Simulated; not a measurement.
# MnRh: how the settings move a single-point run

How sensitive is a single-point run of MnRh to its settings? A reference run comes first, then one run with altered input.

Method: reference: DFT, PBE+U, PAW with the program's default frozen-core files, scalar-relativistic.

## (1) Starting point

It takes space group P4/mmm (No. 123, tetragonal). The conventional cell has a = 2.779 Å, b = 2.779 Å, c = 3.560 Å, α = 90.00°, β = 90.00°, γ = 90.00°. Around Mn (site symmetry 4/mmm) lie 8 Rh at 2.65 Å and 4 Mn at 2.78 Å. Rh (site symmetry 4/mmm) is surrounded by 8 Mn at 2.65 Å and 4 Rh at 2.78 Å.

Coordinates:

```
CELL_PARAMETERS angstrom
2.77893 0.00000 0.00000
0.00000 2.77893 0.00000
0.00000 0.00000 3.56000
ATOMIC_POSITIONS crystal
Mn 0.00000 0.00000 0.00000
Rh 0.50000 0.50000 0.50000
```

## (2) Baseline

input.yaml reads:

```yaml
crystal:
  lattice:
    - [2.7789296501, 0.0, 0.0]
    - [0.0, 2.7789296501, 0.0]
    - [0.0, 0.0, 3.56]
  atoms:
    - { symbol: Mn, position: [0.0, 0.0, 0.0], spin: 4.0 }
    - { symbol: Rh, position: [0.5, 0.5, 0.5] }
magnetization:
  spin_polarized: true
kpoints:
  mp_grid: { grid: [12, 12, 9] }
scf:
  occupations: { method: fermi_dirac, width: 0.05 }
hamiltonian:
  xc: pbe
  pseudopotentials: { kind: paw }
  hubbard: { sites: [{ species: Mn, l: d, u_eff: 3 }] }
output:
  forces: true
  stress: true
  eigenvalues: true
  hubbard: { sites: [{ species: Mn, l: d }, { species: Rh, l: d }] }
  populations: true
  dos: { projected: true, de: 0.1, e_range: [-10, 8] }
```

Run with:

```bash
$ dft run input.yaml --threads 1 --pin off --max-ram 3072MiB --backend cpu --events-out ev --progress --plain --runs-dir out
```

## (3) Variant: accuracy high

Edit input.yaml of step 2 so:

```diff
@@ -22,4 +22,3 @@
   eigenvalues: true
-  hubbard: { sites: [{ species: Mn, l: d }, { species: Rh, l: d }] }
   populations: true
-  dos: { projected: true, de: 0.1, e_range: [-10, 8] }
+accuracy: high
```

Q: Predict the outcome of this session. Wanted: for each run, ending; energy change; pressure; abs. moment; force.

**Answer**, as computed:

```tsv
run	ending	energy change	pressure (GPa)	abs. moment (μB)	force (eV/Å)	cycles	time
reference	converged	0	17.7	4.47	0.00	11	13 s
1: accuracy high	converged	0.0 meV/atom	17.7	4.47	0.00	15	16 s
```

Times don't compare one to one where runs were asked for different outputs or read a saved state (see the inputs); cycles may leave out searches for a lower state.

Residual by cycle in the longest SCF loop of each run; runs are numbered as in the table. The quantity is the density residual dr2, in eV.

```tsv
cycle	reference	run 1
1	6.32	6.32
2	0.326	0.326
4	0.0103	0.0103
5	0.00445	0.00445
6	0.113	0.111
7	6.9e-5	6.9e-5
9	1.2e-4	1.2e-4
10	5.0e-7	5.1e-7
11	2.3e-8	2.3e-8
12	-	6.6e-9
14	-	1.6e-10
15	-	1.9e-12
```

Changing the accuracy level leaves the energy as it was (0.0 meV/atom). The structure is not at rest: the sound run finds 18 GPa, so these are no properties of the relaxed crystal. 

Cost: of two timed runs behind this (inputs of 2 atoms), the shorter needed 13 s of wall time and the longer 16 s, on one thread of Arm Neoverse V2. The hosts were shared, so the times are rough. The program was a development build.
